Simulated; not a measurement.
Debugging a breakdown of dispersion, smearing and cutoff terms of Tl₂S, space group P-3m1 (unnamed code through its Python package).

`tl2s.cif`
```cif
data_Tl2S
_cell_length_a 4.050000
_cell_length_b 4.050000
_cell_length_c 6.063333
_cell_angle_alpha 90.00000
_cell_angle_beta 90.00000
_cell_angle_gamma 120.00000
_symmetry_space_group_name_H-M 'P 1'
_symmetry_Int_Tables_number 1
loop_
_symmetry_equiv_pos_as_xyz
'x, y, z'
loop_
_atom_site_label
_atom_site_type_symbol
_atom_site_fract_x
_atom_site_fract_y
_atom_site_fract_z
Tl1 Tl    0.333333    0.666667    0.725800
Tl2 Tl    0.666667    0.333333    0.274200
S3 S    0.000000    0.000000    0.000000
```

Script `terms.py`:
```python
# -*- coding: utf-8 -*-
'''Taking single terms out of the free energy of Tl2S.'''

import warnings

import dft as az
from ase.io import read

warnings.simplefilter('ignore', az.DeckWarning)

atoms = read('tl2s.cif')
cell = az.Crystal.from_ase(atoms)

calc = (
    cell.calculation()
    .kpoints(mesh=(5, 5, 3), center='gamma')
    .occupations('Fixed')
    .mixing('anderson', ndim=4, beta=0.6)
    .scf(tolerance=1e-07, max_iterations=150, lower_state_search='standard')
)
with_term = calc.functional('pbe', dispersion='d3bjatm').basis(420).cutoff_correction(570).run(threads=1, backend='cpu').report
without = calc.functional('pbe').basis(420).run(threads=1, backend='cpu').report
finer = calc.functional('pbe').basis(570).run(threads=1, backend='cpu').report
removed = az.free_energy_without(with_term, az.EnergyTerm.DISPERSION)
print(f'dispersion term            {with_term["components"]["e_disp"]:.5f} eV')
print(f'F less dispersion          {removed:.5f} eV, run without it {without["free_energy_ev"]:.5f} eV')
print(f'F less smearing term       {az.free_energy_without(without, az.EnergyTerm.SMEARING):.5f} eV')
print(f'estimated gain to 570 eV   {with_term["cutoff_correction"]["energy_ev"]:.5f} eV, found {finer["free_energy_ev"] - without["free_energy_ev"]:.5f} eV')
```

```console
$ python terms.py
RunWarning: iter 1: σ=0 fill of 16 bands saw a band overlap (occupied 8.6506 eV > unoccupied 8.2087 eV) — on an unconverged iterate often a transient of an unconverged empty band; one that stands at the close is told there (band_overlap_at_count); if the run [...]
RunWarning: the bands overlap at the fill by count (16 filled at each k-point of a channel): the highest filled level, 8.692298 eV at k-index 0, stands 0.4879 eV over the lowest empty one, 8.204388 eV at k-index 10, so that a fill of the lowest levels lies [...]
dispersion term            -0.84739 eV
F less dispersion          -23791.26862 eV, run without it -23791.26862 eV
F less smearing term       -23791.26862 eV
estimated gain to 570 eV   -0.00274 eV, found -0.00275 eV
```
(Warnings from the package without file and line, shortened, repeats left out.)

The script ran to its end, but the result can't be trusted. Why?

The fault: fixed occupations, though the bands overlap at this level of theory. The correction:

```diff
--- before
+++ after
@@ -16,3 +16,3 @@
     .kpoints(mesh=(5, 5, 3), center='gamma')
-    .occupations('Fixed')
+    .occupations('fermi_dirac', width=0.1)
     .mixing('anderson', ndim=4, beta=0.6)
```

After the fix:

Output of `python terms.py`:
```text
dispersion term            -0.84739 eV
F less dispersion          -23791.28899 eV, run without it -23791.28899 eV
F less smearing term       -23791.27928 eV
estimated gain to 570 eV   -0.00275 eV, found -0.00276 eV
```

Caveats:
- The settings weren't tested for convergence.
- Dispersion corrections can be off by several per cent in the lattices of metals, and by several GPa in the pressure at a fixed cell.
- For a metal this k-point mesh is coarse: on a finer one energies can move by several to tens of meV an atom and pressures by half a GPa or more, differences at one mesh by less.
- Spin-orbit coupling, which matters for elements this heavy, is left out.
- The structure is a deposited one; some such entries were measured under pressure or heat, so a shift against it needn't be the functional's error alone.
- Run time: 4.3 s on 1 thread of Arm Neoverse V1, with other jobs on the host, peak memory 0.45 GiB.

(A comment or docstring line of the script was reworded after the run, the code is as it ran; lines on the test bed's own set-up are left out of the output.)
